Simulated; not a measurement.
**MoH: distorted cells**

These are results of DFT PBEsol, scalar-relativistic, plane waves, PAW, not measurements.

Cutoff 420 eV; k points 18×18×8 on the computed 4-atom cell (Γ-centred); Gaussian smearing, width 0.10 eV; no spin polarisation.

Reference cell:

```xyz
4
Lattice="2.9290 0.0000 0.0000 -1.4645 2.5366 0.0000 0.0000 0.0000 5.1398" Properties=species:S:1:pos:R:3 pbc="T T T"
H     0.0000    1.6910    1.2849
H     1.4645    0.8455    3.8548
Mo    0.0000    0.0000    0.0000
Mo    0.0000    0.0000    2.5699
```

Each variant moves atoms of this cell by the vectors given, if any (Å), and then applies a symmetric strain (tensor components, Cartesian axes). The reference cell isn't relaxed at this level. Energies are per atom at zero smearing, counted from the lowest variant. Pressure is positive in compression.

1. strain (xx yy zz yz xz xy, %) -1.90 -1.90 -0.40 0.00 0.00 0.00
2. strain (xx yy zz yz xz xy, %) 2.82 2.82 4.32 0.00 0.00 0.00; moves: H1 (0.000, 0.000, 0.060); H2 (0.000, 0.000, 0.060); Mo3 (0.000, 0.000, -0.060); Mo4 (0.000, 0.000, -0.060)
3. strain (xx yy zz yz xz xy, %) 5.43 5.43 2.43 0.00 0.00 0.00
4. strain (xx yy zz yz xz xy, %) 4.52 4.52 -4.47 0.00 0.00 0.00

| result | ΔE (meV/atom) | P (GPa) | largest force (eV/Å) |
| --- | --- | --- | --- |
| A | 0.0 | -0.23 | 0.00 |
| B | 117.3 | -23.52 | 0.01 |
| C | 81.9 | -12.24 | 0.00 |
| D | 164.8 | -26.64 | 0.00 |

**Question.** Which variant gave which result?

**Answer.** A is 1, B is 2, C is 4, D is 3. The pressure falls as the cell grows: from the smallest volume to the largest the variants are 1, 4, 2, 3.

Run times: 4 timed runs behind this (PBEsol single point; inputs of 4 atoms) took 7.5 to 13 s of wall time each, on one thread (processor not recorded). The program was a development build.
